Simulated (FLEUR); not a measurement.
MgSe under changes of volume

One of the cells (26.170 Å³/atom); the others are scaled copies at fixed shape and fractional positions:

```xyz
2
Lattice="0.0000 2.9689 2.9689 2.9689 0.0000 2.9689 2.9689 2.9689 0.0000" Properties=species:S:1:pos:R:3 pbc="T T T"
Se    4.4534    4.4534    4.4534
Mg    0.0000    0.0000    0.0000
```

The cell comes from a database or a generator and needn't be the stable form of this composition.

```yaml
Program: FLEUR MaX-R8.1 (later development tree)
Functional: PBE
Potentials_or_basis: all-electron
Basis: FLAPW
Kmax: 4.78 1/bohr
k_mesh: 8 × 8 × 8
Occupations: fermi-dirac, width 0.05 eV
Spin: no spin polarisation
```

```csv
volume (Å³/atom),energy over the lowest point (meV/atom),gap on the mesh (eV)
24.600,?,?
25.123,19.04,2.84
25.646,9.16,2.75
26.170,2.94,2.66
26.693,0.00,2.58
27.216,0.05,2.50
27.740,2.83,2.42
```

Problem. What does the run at 24.600 Å³/atom give?

Solution. Energy over the lowest point 32.96 meV/atom; gap on the mesh 2.94 eV.

Worked out: A Birch-Murnaghan fit of order 3 (a polynomial in V^(-2/3)) to the other rows has its minimum at 26.94 Å³/atom with B0 = V·E''(V) = 45 GPa and B' = 4.0. It gives 32.92 meV/atom at 24.600 Å³/atom, against the run's 32.96. A straight line through the other rows of the gap, of slope -4.23 eV per unit of ln V (its deformation potential), extrapolates to 2.93 eV, against the run's 2.94.

Energies are extrapolated to zero smearing.

Spin-orbit coupling on Se is left out.

Run times: 7 timed runs behind this (PBE equation of state; inputs of 2 atoms) needed 2.5 to 3.8 min of wall time each (median 3 min), on one thread of Arm Neoverse V1. Launch command: `inpgen -f crystal.txt -profile fastHighL; fleur_MPI`. The hosts were shared with other jobs.
